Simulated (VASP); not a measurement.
Input of a VASP 6.6.1 run:

File INCAR:

```
SYSTEM = NiH
ALGO     = Fast           ! electronic algorithm
EDIFF    = 1E-6           ! SCF threshold, eV
ENCUT    = 520            ! plane-wave cutoff, eV
GGA      = PE             ! functional
ISIF     = 2              ! what is computed and relaxed
ISMEAR   = 0              ! smearing method
LASPH    = .TRUE.         ! aspherical terms in the spheres
LCHARG   = .TRUE.         ! write CHGCAR
LELF     = .TRUE.         ! ELF
LREAL    = .FALSE.        ! projectors in reciprocal space
LVHAR    = .TRUE.       
LWAVE    = .FALSE.        ! write WAVECAR
NBANDS   = 12             ! bands
NELM     = 80             ! most SCF steps
PREC     = Accurate       ! precision mode
SIGMA    = 0.1            ! smearing width, eV
```

The input KPOINTS:

```
k-points
0
G
  10 10 10
  0 0 0
```

Contents of POSCAR:

```
NiH
1.0
    0.0000000000      1.8609933599      1.8609933599
    1.8609933599      0.0000000000      1.8609933599
    1.8609933599      1.8609933599      0.0000000000
Ni H
1 1
Direct
    0.0000000000      0.0000000000      0.0000000000
    0.5000000000      0.5000000000      0.5000000000
```

Potentials or basis: VASP PAW PBE potentials, release 64 (Ni, H).

The run is started by

```bash
$ cat potpaw_PBE.64/Ni/POTCAR potpaw_PBE.64/H/POTCAR > POTCAR
$ mpirun -np 1 vasp_std > vasp.out
```

(1) Estimate the pressure.

(2) Predict the band gap on the k mesh.

## Answers

(1) -0.7 GPa.

(2) none (metal or under the smearing width).

The PBE single point behind this (2 atoms in its input) took 5.2 s of wall time on one MPI rank of AMD EPYC 9R45 (Zen 5). The host was shared with other jobs.
